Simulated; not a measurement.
# BaTiO3 (Barioperovskite) (Amm2): notebook

Aim: see how the results for BaTiO3 (Barioperovskite) move with the level of theory and the settings. Levels: PBE, PBEsol. Tasks: band structure.

Everything below comes from runs of the program. Logs are shortened: lines on timing, memory, paths and dates and some standing lists are left out, and cuts for length are marked.

## (1) The structure

It takes space group Amm2 (No. 38, orthorhombic). The conventional cell has a = 3.986 Å, b = 5.674 Å, c = 5.690 Å, α = 90.00°, β = 90.00°, γ = 90.00°. Ba (site symmetry mm2) is surrounded by 12 O at 2.77 to 2.92 Å. Ti (site symmetry mm2) has 6 O at 1.93 to 2.09 Å as nearest neighbours. O (site symmetry m) has 2 Ti at 1.93 to 2.09 Å as nearest neighbours. O (site symmetry mm2) has 2 Ti at 2.00 Å as nearest neighbours.

## (2) Band structure, PBE

File input.yaml:

```yaml
crystal:
  lattice:
    - [3.9855, 0.0, 0.0]
    - [0.0, 2.8369, 2.84515]
    - [0.0, -2.8369, 2.84515]
  atoms:
    - { symbol: Ba, position: [0.0, 0.0, 0.0] }
    - { symbol: Ti, position: [0.5, 0.5124, 0.5124] }
    - { symbol: O, position: [0.5, 0.99184, 0.50524] }
    - { symbol: O, position: [0.5, 0.50524, 0.99184] }
    - { symbol: O, position: [0.0, 0.4874, 0.4874] }
hamiltonian:
  xc: pbe
  pseudopotentials: { kind: paw }
kpoints:
  mp_grid: { grid: [7, 7, 7] }
  band_path:
    path:
      - [[0.0, 0.0, 0.0], [0.0, 0.4985522663, -0.4985522663], [0.0, 0.0, -0.5], [-0.5, 0.0, -0.5], [-0.5, 0.4985522663, -0.4985522663], [-0.5, 0.0, 0.0], [0.0, 0.0, 0.0], [0.0, -0.5, -0.5], [0.0, -0.4985522663, -0.5014477337], [-0.5, -0.4985522663, -0.5014477337], [-0.5, -0.5, -0.5], [0.0, -0.5, -0.5]]
      - [[-0.5, 0.0, 0.0], [-0.5, -0.5, -0.5]]
    npoints: 14
scf:
  occupations: { method: fermi_dirac, width: 0.05 }
  n_extra_bands: 12
output:
  forces: true
  stress: true
  eigenvalues: true
  fatbands: true
  write_density: true
  write_potential: true
  elf: true
  volumetric_format: npy
```

Potentials or basis: built-in PAW.

Run with:

```console
$ dft run input.yaml --threads 2 --pin off --max-ram 5632MiB --backend cpu --events-out ev --progress --plain --runs-dir out
```

Output:

```text
Warning: RAYON_NUM_THREADS=2 ignored (pool sized by the plan → 2); use --threads N
scf.n_extra_bands = 12 over 20 filled bands (N_el = 40.0): the run solves 32 bands
Engine: dft, aarch64-unknown-linux-gnu
Pseudopotentials: kind: paw
Pseudopotential: Ba, paw, valence charge 10, recommended cutoff 420 eV (normal), Ba.paw
Pseudopotential: Ti, paw, valence charge 12, recommended cutoff 420 eV (normal), Ti.paw
Pseudopotential: O, paw, valence charge 6, recommended cutoff 420 eV (normal), O.paw
Functional definition: PBE
  parameter kappa = 0.804
  parameter beta = 0.06672455060314922
  exchange = pbe_x(kappa = kappa, mu = beta*pi^2/3)
  correlation = pbe_c(beta = beta)
Crystal: 5 atoms, lattice volume = 64.337 Å³
Basis set: ecut = 420 eV, 1249 PW (Γ), exchange–correlation on 54×54×54 points (8 copies of the dense FFT grid, shifted against one another)
Bands: 32, of which v1, the nominal top of the filled ones, is band 20 counted from 1 (19 counted from 0)
Symmetry: 4 space group operations
Space group: Amm2 (ITA 38), of the structure as read, at distance tolerance 4.0e-5 Å
k-points: 64 of 343 (time reversal used)
Non-local potential: Ba, projectors of the file, l = 0: 3, l = 1: 2, l = 2: 2, l = 3: 2
Non-local potential: Ti, projectors of the file, l = 0: 3, l = 1: 2, l = 2: 3, l = 3: 1
Non-local potential: O, projectors of the file, l = 0: 2, l = 1: 2, l = 2: 1
PAW form: soft (Blöchl's): semilocal exchange-correlation on the pseudo side does not see the compensation charge
PAW one-centre angular grid: Ba, 194 points (default); XC on 64 Gauss nodes
PAW one-centre angular grid: Ti, 590 points (default); XC on 64 Gauss nodes
PAW one-centre angular grid: O, 110 points (default); XC on 64 Gauss nodes
Initial density: superposition of atomic densities (neutral atoms: chi_scale 0, normalization atom), corrected by the library's trained network
Initial wavefunctions: pseudopotential atomic-orbital guess
Functional: x = pbe(κ = 0.804, μ = 0.2195149727645171), c = pbe(β = 0.06672455060314922)
SCF iter   1: F=—  HF=-10159.567836 eV  |F-HF|=—  |Δ(HF+E_count)|=         —  Δρ=1.69e-3  dr2=1.23e-3  ethr=1.77e-3  ⟨swp⟩=6.6  Hψ=10787  notcnv=0  defer=63
preconditioner: auto → Resta (q_TF=auto, 2.521 Å⁻¹)  ε∞=4.2  [insulator: Δε(μ)=1.967 eV  Ē_g=14.656 eV  σ=0.050 eV  W_gap=1.00  n_scr=18 (ndim 8)  ℏωp=26.2 eV  f_vac=0.000  D(μ)=0.00/eV (n_scr^D=0)  ε∞_Penn≈4.2]
SCF iter   2: F=—  HF=-10159.568308 eV  |F-HF|=—  |Δ(HF+E_count)|=   4.72e-4  Δρ=8.93e-4  dr2=3.59e-4  ethr=3.07e-6  ⟨swp⟩=2.1  Hψ=3692  notcnv=0  defer=185
SCF iter   3: F=—  HF=-10159.568413 eV  |F-HF|=—  |Δ(HF+E_count)|=   1.05e-4  Δρ=2.96e-4  dr2=4.81e-5  ethr=8.98e-7  ⟨swp⟩=2.6  Hψ=2630  notcnv=0  defer=185
SCF iter   4: F=—  HF=-10159.567887 eV  |F-HF|=—  |Δ(HF+E_count)|=   5.26e-4  Δρ=8.79e-5  dr2=4.72e-6  ethr=1.20e-7  ⟨swp⟩=2.2  Hψ=2630  notcnv=0  defer=185
SCF iter   5: F=—  HF=-10159.567886 eV  |F-HF|=—  |Δ(HF+E_count)|=   7.59e-7  Δρ=1.59e-5  dr2=1.63e-7  ethr=1.18e-8  ⟨swp⟩=2.1  Hψ=2717  notcnv=0  defer=185
SCF iter   6: F=-10159.567886 eV  HF=-10159.567886 eV  |F-HF|=1.53e-8  |Δ(HF+E_count)|=   1.08e-8  Δρ=4.73e-6  dr2=2.26e-8  ethr=2.50e-10  ⟨swp⟩=14.8  Hψ=15979  notcnv=0
SCF 1 converged in 6 iterations: F = -10159.567886 eV  dr2 = 2.26e-8
NSCF: frozen V_eff on 170 k-points
SCF converged after 6 iterations
Free energy (F): -10159.567886 eV
Harris-Foulkes:  -10159.567886 eV  (|F-HF|=1.53e-8)
Internal energy: -10159.567886 eV  (E = F + TS)
E sigma→0 (E₀):  -10159.567886 eV
Fermi energy:    11.240253 eV
--- Per-component energies (eV) ---
  E_band       = -141.773634
  E_kinetic    = 970.114639
  E_local      = -2103.561740  (includes V_loc(G=0)·N_el)
  E_nonlocal   = 203.555466
  E_hartree    = 821.634530
  E_xc         = -491.522603
  E_vxc        = -546.211691  (∫ρ·V_xc dr)
  E_paw        = -6744.538661  (= ΣΔE_a)
  E_vpaw       = -308.940629  (= ΣTr[D̂ρ^β])
  E_aug_tail   = 0.007410  (compensation charges beyond the density's cutoff)
  E_ewald      = -2815.256928
  E_smearing   = -0.000000  (= −TS)
  E_closure    = 0.000000  (closes the sum)
  Σ components = -10159.567886   (vs F -10159.567886, Δ=0.00e0)
--- Forces (eV/Å), atoms counted from 1 ---
  atom   1  Ba    -0.00000000     0.00000000     0.15583022
  atom   2  Ti    -0.00000000     0.00000000     0.18000462
  atom   3  O     -0.00000000     0.00229355    -0.26994655
  atom   4  O     -0.00000000    -0.00229355    -0.26994655
  atom   5  O     -0.00000000     0.00000000     0.20404453
  max |Σ_I F_I| component: 1.37e-5 eV/Å
--- Stress (GPa, compression-positive) ---
        2.441679       0.000000       0.000000
        0.000000       2.571579      -0.000000
        0.000000      -0.000000       1.928860
  P = ⅓ Tr σ = 2.3140 GPa (23.140 kbar)
--- Band table (eV; the first three rows and the last of 64) ---
  k-point 0: bands = ["-46.2224", "-22.4597", "-22.4581", "-22.4433", "-14.3938", "-6.5763", "-5.9160", "-5.9004", "0.4048", "0.4105", "0.4270", "7.9980", "8.0007", "8.0010", "9.0402", "9.0944", "9.1482", "9.9410", "10.0430", "10.0870", "12.1684", "12.2295", "12.3862", "14.3355", "14.3784", "15.3756", "15.4697", "17.6664", "18.8838", "18.9121", "18.9170", "21.3964"]
  k-point 1: bands = ["-46.2222", "-22.4684", "-22.4585", "-22.4429", "-14.3722", "-6.5891", "-5.9125", "-5.8811", "0.4362", "0.4571", "0.4888", "7.6706", "7.9443", "7.9443", "8.7992", "8.8954", "9.0391", "9.6039", "9.8365", "9.9589", "12.2714", "12.5717", "12.6499", "14.3665", "14.8607", "15.7284", "15.8385", "18.1469", "18.8517", "19.0906", "19.1266", "21.3927"]
  k-point 2: bands = ["-46.2219", "-22.4893", "-22.4576", "-22.4421", "-14.3227", "-6.6791", "-5.8885", "-5.7795", "0.5046", "0.5269", "0.6665", "6.9555", "7.7630", "7.7648", "8.4473", "8.5943", "8.7658", "8.8973", "9.6367", "9.7295", "12.3387", "13.2564", "13.3046", "14.3665", "15.7037", "16.5567", "16.7595", "18.7102", "19.3587", "19.5815", "19.5973", "21.2712"]
  k-point 63: bands = ["-46.2200", "-22.5011", "-22.4996", "-22.4890", "-14.1410", "-5.7781", "-5.7218", "-5.6800", "-0.2512", "-0.2069", "-0.1178", "5.9633", "6.5637", "6.5983", "7.7206", "7.9067", "7.9139", "10.0799", "10.1200", "10.1764", "14.3670", "14.4130", "14.4231", "17.0819", "17.2368", "17.3985", "17.9291", "18.0346", "20.1463", "20.2272", "20.9839", "21.2780"]
```

bands.tsv:

```text
[... 191 lines left out ...]
9.056644	-57.460123	-33.742815	-33.741460	-33.731665	-25.372784	-16.950421	-16.928145	-16.909390	-11.547018	-11.516823	-11.491556	-5.374808	-4.726976	-4.715299	-3.353491	-3.336801	-3.312471	-1.061035	-1.014569	-0.992427	3.208825	3.241359	3.260794	5.766545	5.812683	5.897662	6.773661	6.841262	9.212985	9.374711	9.774721	9.871848
9.135515	-57.460107	-33.743392	-33.742024	-33.731605	-25.371137	-16.933995	-16.925506	-16.905242	-11.562956	-11.526392	-11.519134	-5.394875	-4.745934	-4.722679	-3.334414	-3.318329	-3.310162	-1.032946	-0.994284	-0.984035	3.220460	3.261409	3.273497	5.730302	5.789498	5.837790	6.801620	6.850282	9.360253	9.433577	9.787832	9.815319
```

rho_z.tsv:

```text
# z_ang	rho[e/angstrom^3]
# format = dft-planar-average/11
# lattice	3.985500000	0.000000000	0.000000000
# lattice	0.000000000	2.836900000	2.845150000
# lattice	0.000000000	-2.836900000	2.845150000
# sites	5
# site	56	0.000000000	0.000000000	0.000000000
# site	22	1.992750000	0.000000000	2.915709720
# site	8	1.992750000	1.380435540	4.259417162
# site	8	1.992750000	-1.380435540	4.259417162
# site	8	0.000000000	0.000000000	2.773452220
0.000000	7.437509e-1
0.148808	6.965038e-1
0.297616	6.013832e-1
0.446424	4.892221e-1
0.595233	3.857890e-1
0.744041	2.993546e-1
0.892849	2.368383e-1
1.041657	2.117895e-1
1.190465	2.398939e-1
1.339273	3.489821e-1
1.488082	5.784470e-1
1.636890	9.216637e-1
1.785698	1.273716e0
1.934506	1.497285e0
2.083314	1.515785e0
2.232122	1.325214e0
2.380931	9.914539e-1
2.529739	6.426188e-1
2.678547	3.894235e-1
2.827355	2.592932e-1
2.976163	2.255392e-1
3.124971	2.541857e-1
3.273780	3.240540e-1
3.422588	4.218242e-1
3.571396	5.370461e-1
3.720204	6.492062e-1
3.869012	7.262997e-1
```

Wall time 27 s (2 threads of Arm Neoverse V1, shared host); peak memory 0.49 GiB.

What came out:

```yaml
Free_energy: -10159.5679 eV
Pressure: 2.3 GPa
Largest_force: 0.270 eV/Å
Band_gap_on_the_k_mesh: 1.98 eV, indirect (least direct gap 2.08 eV)
Band_gap_along_the_path: 1.91 eV, indirect (least direct gap 2.08 eV)
```

Forces in eV/Å, atoms in the order of the input:
```
Ba   0.000  0.000  0.156
Ti   0.000  0.000  0.180
O    0.000  0.002 -0.270
O    0.000 -0.002 -0.270
O    0.000  0.000  0.204
```

Stress tensor (GPa, compression positive):
```
2.44 0.00 0.00
0.00 2.57 0.00
0.00 0.00 1.93
```

Levels at the corners of the path, in eV from the valence-band top:
| point | band 16 | band 17 | band 18 | band 19 | band 20 | band 21 | band 22 | band 23 | band 24 | band 25 |
| --- | --- | --- | --- | --- | --- | --- | --- | --- | --- | --- |
| Γ | -1.16 | -1.11 | -0.32 | -0.21 | -0.17 | 1.91 | 1.97 | 2.13 | 4.08 | 4.12 |
| X | -2.62 | -1.63 | -0.87 | -0.83 | -0.10 | 3.59 | 3.65 | 4.01 | 4.94 | 7.72 |
| S | -1.87 | -1.82 | -1.65 | -0.78 | -0.70 | 2.13 | 3.58 | 3.60 | 4.11 | 6.03 |
| R | -2.61 | -1.68 | -0.86 | -0.84 | -0.05 | 3.61 | 3.62 | 4.01 | 4.82 | 7.68 |
| A | -2.33 | -2.33 | -0.05 | -0.01 | 0.00 | 4.20 | 4.25 | 4.26 | 6.71 | 6.77 |
| Z | -1.93 | -1.78 | -1.70 | -0.78 | -0.74 | 2.08 | 3.55 | 3.63 | 4.06 | 5.91 |
| Γ | -1.16 | -1.11 | -0.32 | -0.21 | -0.17 | 1.91 | 1.97 | 2.13 | 4.08 | 4.12 |
| Y | -2.62 | -1.63 | -0.87 | -0.83 | -0.10 | 3.59 | 3.65 | 4.01 | 4.94 | 7.72 |
| X1 | -2.62 | -1.63 | -0.87 | -0.83 | -0.10 | 3.59 | 3.65 | 4.01 | 4.94 | 7.72 |
| A1 | -2.33 | -2.33 | -0.05 | -0.01 | 0.00 | 4.20 | 4.25 | 4.26 | 6.71 | 6.77 |
| T | -2.33 | -2.33 | -0.05 | -0.01 | 0.00 | 4.20 | 4.25 | 4.26 | 6.71 | 6.77 |
| Y | -2.62 | -1.63 | -0.87 | -0.83 | -0.10 | 3.59 | 3.65 | 4.01 | 4.94 | 7.72 |
| Z | -1.93 | -1.78 | -1.70 | -0.78 | -0.74 | 2.08 | 3.55 | 3.63 | 4.06 | 5.91 |
| T | -2.33 | -2.33 | -0.05 | -0.01 | 0.00 | 4.20 | 4.25 | 4.26 | 6.71 | 6.77 |

Caveat: the k mesh misses the band edges, so the gap on the mesh is wider than the one along the path; the pressure holds a Pulay correction of +0.5 GPa for the finite cutoff; spin-orbit coupling is left out, which moves the levels of the heavy elements.

(Continued in part 2 of 2.)
